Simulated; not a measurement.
A relaxation computed with an electronic-structure code, from input to last step.

```yaml
crystal:
  lattice:
    - [2.86637827, -5.24854972, 0.0]
    - [2.86637827, 5.24854972, 0.0]
    - [0.0, 0.0, 4.74143888]
  atoms:
    - { symbol: Ti, position: [0.17906755, 0.82093245, 0.75] }
    - { symbol: Ti, position: [0.82093245, 0.17906755, 0.25] }
    - { symbol: Ti, position: [0.16798949, 0.31440417, 0.75] }
    - { symbol: Ti, position: [0.31440417, 0.16798949, 0.25] }
    - { symbol: Ti, position: [0.83201051, 0.68559583, 0.25] }
    - { symbol: Ti, position: [0.68559583, 0.83201051, 0.75] }
    - { symbol: Sn, position: [0.66730007, 0.33269993, 0.75] }
    - { symbol: Sn, position: [0.33269993, 0.66730007, 0.25] }
basis:
  ecutwfc: 420
kpoints:
  mp_grid: { grid: [8, 8, 8] }
hamiltonian:
  xc: pbe
scf:
  occupations: { method: gaussian, width: 0.1 }
output:
  forces: true
  stress: true
  eigenvalues: true
  write_density: true
  write_potential: true
  elf: true
  volumetric_format: npy
relax:
  adjacent_minimum: "off"
  f_tol: 0.005
  max_steps: 80
  cell: { stress_tol: 0.05 }
```

```bash
dft run input.yaml --threads 2 --pin off --max-ram 5120MiB --backend cpu --events-out ev --progress --plain --runs-dir out
```

Computed with DFT PBE, scalar-relativistic, plane waves, PAW.

Of 6 frames 5 are shown, positions in Å and forces in eV/Å; the SCF threshold varies from step to step. Steps run on the plane waves of an earlier cell, with a Pulay correction in the pressure. The basis is chosen afresh for the last frame, the zero of the energies, and at times for earlier ones too; energy and pressure step there, also at an unchanged geometry. The mark taken_back stands on steps that the optimiser undid.

```xyz
8
Lattice="2.8664 -5.2485 0.0000 2.8664 5.2485 0.0000 0.0000 0.0000 4.7414" Properties=species:S:1:pos:R:3:forces:R:3 pbc="T T T" step=1 free_energy_over_end_meV_per_atom=1.07 pressure_GPa=1.22
Ti    2.8664    3.3689    3.5561    0.0000    0.1030    0.0000
Ti    2.8664   -3.3689    1.1854    0.0000   -0.1030    0.0000
Ti    1.3827    0.7685    3.5561   -0.0198   -0.0087    0.0000
Ti    1.3827   -0.7685    1.1854   -0.0198    0.0087    0.0000
Ti    4.3500   -0.7685    1.1854    0.0198    0.0087    0.0000
Ti    4.3500    0.7685    3.5561    0.0198   -0.0087    0.0000
Sn    2.8664   -1.7562    3.5561    0.0000    0.0142    0.0000
Sn    2.8664    1.7562    1.1854    0.0000   -0.0142    0.0000
8
Lattice="2.9003 -5.3018 0.0000 2.9003 5.3018 0.0000 0.0000 0.0000 4.7746" Properties=species:S:1:pos:R:3:forces:R:3 pbc="T T T" step=2 free_energy_over_end_meV_per_atom=2.52 pressure_GPa=-1.99 taken_back
Ti    2.9003    3.4361    3.5809    0.0000   -0.0832    0.0000
Ti    2.9003   -3.4361    1.1936    0.0000    0.0832    0.0000
Ti    1.3929    0.7734    3.5809    0.0504    0.0342    0.0000
Ti    1.3929   -0.7734    1.1936    0.0504   -0.0342    0.0000
Ti    4.4077   -0.7734    1.1936   -0.0504   -0.0342    0.0000
Ti    4.4077    0.7734    3.5809   -0.0504    0.0342    0.0000
Sn    2.9003   -1.7710    3.5809    0.0000   -0.0320    0.0000
Sn    2.9003    1.7710    1.1936    0.0000    0.0320    0.0000
8
Lattice="2.8829 -5.2637 0.0000 2.8829 5.2637 0.0000 0.0000 0.0000 4.7511" Properties=species:S:1:pos:R:3:forces:R:3 pbc="T T T" step=3 free_energy_over_end_meV_per_atom=0.08 pressure_GPa=-0.01
Ti    2.8829    3.3986    3.5633    0.0000   -0.0004    0.0000
Ti    2.8829   -3.3986    1.1878    0.0000    0.0004    0.0000
Ti    1.3891    0.7719    3.5633    0.0128    0.0064    0.0000
Ti    1.3891   -0.7719    1.1878    0.0128   -0.0064    0.0000
Ti    4.3767   -0.7719    1.1878   -0.0128   -0.0064    0.0000
Ti    4.3767    0.7719    3.5633   -0.0128    0.0064    0.0000
Sn    2.8829   -1.7609    3.5633    0.0000   -0.0027    0.0000
Sn    2.8829    1.7609    1.1878    0.0000    0.0027    0.0000
8
Lattice="2.8855 -5.2600 0.0000 2.8855 5.2600 0.0000 0.0000 0.0000 4.7504" Properties=species:S:1:pos:R:3:forces:R:3 pbc="T T T" step=4 free_energy_over_end_meV_per_atom=0.05 pressure_GPa=-0.02
Ti    2.8855    3.3983    3.5628    0.0000    0.0008    0.0000
Ti    2.8855   -3.3983    1.1876    0.0000   -0.0008    0.0000
Ti    1.3915    0.7729    3.5628    0.0059    0.0044    0.0000
Ti    1.3915   -0.7729    1.1876    0.0059   -0.0044    0.0000
Ti    4.3796   -0.7729    1.1876   -0.0059   -0.0044    0.0000
Ti    4.3796    0.7729    3.5628   -0.0059    0.0044    0.0000
Sn    2.8855   -1.7599    3.5628    0.0000   -0.0024    0.0000
Sn    2.8855    1.7599    1.1876    0.0000    0.0024    0.0000
8
Lattice="2.8878 -5.2553 0.0000 2.8878 5.2553 0.0000 0.0000 0.0000 4.7500" Properties=species:S:1:pos:R:3:forces:R:3 pbc="T T T" step=6 free_energy_over_end_meV_per_atom=0.00 pressure_GPa=0.01
Ti    2.8878    3.3985    3.5625    0.0000   -0.0019    0.0000
Ti    2.8878   -3.3985    1.1875    0.0000    0.0019    0.0000
Ti    1.3938    0.7742    3.5625    0.0004    0.0002    0.0000
Ti    1.3938   -0.7742    1.1875    0.0004   -0.0002    0.0000
Ti    4.3817   -0.7742    1.1875   -0.0004   -0.0002    0.0000
Ti    4.3817    0.7742    3.5625   -0.0004    0.0002    0.0000
Sn    2.8878   -1.7590    3.5625    0.0000    0.0006    0.0000
Sn    2.8878    1.7590    1.1875    0.0000   -0.0006    0.0000
```

It took 2.9 min on 2 threads of Arm Neoverse V2, with other jobs on the host, peak memory 0.92 GiB.